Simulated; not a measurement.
ZrO2:

```xyz
12
Lattice="7.6661 0.0000 0.0000 0.0000 3.4478 0.0000 0.0000 0.0000 5.4258" Properties=species:S:1:pos:R:3 pbc="T T T"
Zr    1.2999    2.5858    4.6448
Zr    5.1330    2.5858    3.4940
Zr    2.5331    0.8619    1.9318
Zr    6.3662    0.8619    0.7811
O     6.8230    2.5858    4.8374
O     4.9321    0.8619    4.7153
O     1.0990    0.8619    3.4234
O     2.9899    2.5858    3.3013
O     4.6762    0.8619    2.1245
O     6.5671    2.5858    2.0024
O     2.7340    2.5858    0.7105
O     0.8431    0.8619    0.5884
```

Measurements of this composition are mostly on another form, of space group No. 14.

Base run:

```yaml
Program: an electronic-structure code
Functional: r2SCAN
Potentials_or_basis: built-in PAW
Cutoff: 500 eV
Density_cutoff: 2000 eV
k_mesh: 4 × 8 × 5
Occupations: fermi-dirac, width 0.05 eV
Spin: no spin polarisation
Hubbard_terms: Zr d U = 6.2 eV
```

Its results: band gap on the k mesh 5.94 eV, indirect (least direct gap 5.96 eV); pressure 8.0 GPa; largest force 0.343 eV/Å.

**Question.** The run is repeated on the same cell with these changes: hubbard terms from Zr d U = 6.2 eV to Zr d U = 1 eV. What comes out?

**Answer.** Band gap on the k mesh 4.89 eV, indirect (least direct gap 4.98 eV); pressure 1.0 GPa; largest force 0.043 eV/Å.

Caveats: the PAW data sets come from PBE, with cores solved anew for the run's functional, which leaves a small shift of forces and pressure.

Not every run made on this cell is shown here.

Run times: of two timed runs behind this (r2SCAN+U band structure; inputs of 12 atoms), the shorter took 37 s of wall time and the longer 46 s, on 4 threads of Arm Neoverse V1 or Arm Neoverse V2. Launch command: `dft run input.yaml --threads 4 --pin off --max-ram 11264MiB --backend cpu --events-out ev --progress --plain --runs-dir out`. The hosts were shared, so the times are rough. The program was a development build.
